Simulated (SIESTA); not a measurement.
**Ag4Au3 in SIESTA: the effect of Hubbard term**

The system is Ag4Au3, a slab with vacuum.

```
CELL_PARAMETERS angstrom
2.93517 0.00000 0.00000
-1.46758 2.54193 0.00000
0.00000 0.00000 29.09072
ATOMIC_POSITIONS crystal
Ag 0.00000 0.00000 0.25781
Au 0.66667 0.33333 0.33854
Ag 0.00000 0.00000 0.41927
Au 0.66667 0.33333 0.50000
Ag 0.00000 0.00000 0.58073
Au 0.66667 0.33333 0.66146
Ag 0.00000 0.00000 0.74219
```

Alike in all runs:

* Program: SIESTA 5.4.2
* Task: band structure
* Functional: PBE
* Potentials or basis: PseudoDojo 0.4 standard (PBE files)
* Basis: DZP (energy shift 0.003 Ry; two zetas on semicore shells)
* Grid cutoff: 800 Ry
* Energy shift: 0.003 Ry
* k mesh: 10 × 10 × 1
* Occupations: fermi-dirac, width 0.05 eV
* Spin: no spin polarisation
* dipole correction: yes
* Hubbard projector method: 1
* U from the first cycle: yes

```csv
Hubbard term,largest force (eV/Å)
none,0.18
"Ag d U = 2 eV, Au d U = 2 eV",0.18
"Ag d U = 4 eV, Au d U = 4 eV",0.19
"Ag d U = 6 eV, Au d U = 6 eV",0.19
"Ag d U = 8 eV, Au d U = 8 eV",?
```

Q: What does the run with Hubbard term Ag d U = 8 eV, Au d U = 8 eV give?

A: Largest force 0.20 eV/Å.

Worked out: A straight line through the other rows of the largest force, of slope 0.002 eV/Å per eV, extrapolates to 0.20 eV/Å, against the run's 0.20.

Caveats: U without spin polarisation on a metal has little footing (some runs); the U is typed as a test and isn't derived for this compound (some runs).

Wall time of the runs with 7 atoms in the input: PBE band structure, 2.6 min; PBE+U band structure (4 runs), 3.5 to 5 min each. They ran on one thread of Arm Neoverse V1. Launch command of the longest: `siesta Ag4Au3.fdf > Ag4Au3.out 2>&1`. Each time covers all that its run computed. The hosts were shared, so the times are rough.
